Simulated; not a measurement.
TiPd: the effect of target pressure

TiPd:

```
Pd Ti
1.0
     3.18000    0.00000    0.00000
     0.00000    3.18000    0.00000
     0.00000    0.00000    3.18000
Pd Ti
1 1
Direct
  0.00000 0.00000 0.00000
  0.50000 0.50000 0.50000
```

Alike in all runs:

```yaml
Program: an electronic-structure code
Task: relaxation of cell and atoms
Functional: PBEsol
Potentials_or_basis: built-in PAW
Cutoff: "420 eV (not typed: the program's choice for these potentials)"
k_mesh: 8 × 8 × 8
Occupations: fermi-dirac, width 0.05 eV
Spin: no spin polarisation
```

Each run relaxes the cell or the atoms first.

```csv
target pressure,relaxed volume (Å³/atom)
0 GPa,?
2 GPa,15.20
5 GPa,14.96
10 GPa,14.59
20 GPa,13.98
30 GPa,13.48
```

Task: What does the run with target pressure 0 GPa give?

Result: Relaxed volume 15.38 Å³/atom.

Worked out: In Murnaghan's law V^(-B') rises as a straight line in P. The other rows fit best with B' = 4.2, V0 = 15.38 Å³/atom and B0 = 171 GPa, which gives 15.38 Å³/atom at 0 GPa, against the run's 15.38.

Caveats: the plane-wave basis is chosen anew once the cell has moved, so the energies of steps on either side of that aren't comparable; the PAW data sets come from PBE, with cores solved anew for the run's functional, which leaves a small shift of forces and pressure; the volume moved by over 15 % (some runs).

Cost: 6 timed runs behind this (PBEsol cell relaxation; inputs of 2 atoms) took 4.2 to 6.3 s of wall time each (median 4.6 s), on 2 threads of AMD EPYC 7R13 (Zen 3). Launch command: `dft run input.yaml --threads 2 --pin off --max-ram 5632MiB --backend cpu --events-out ev --progress --plain --runs-dir out`. The hosts were shared, and the program was a development build.
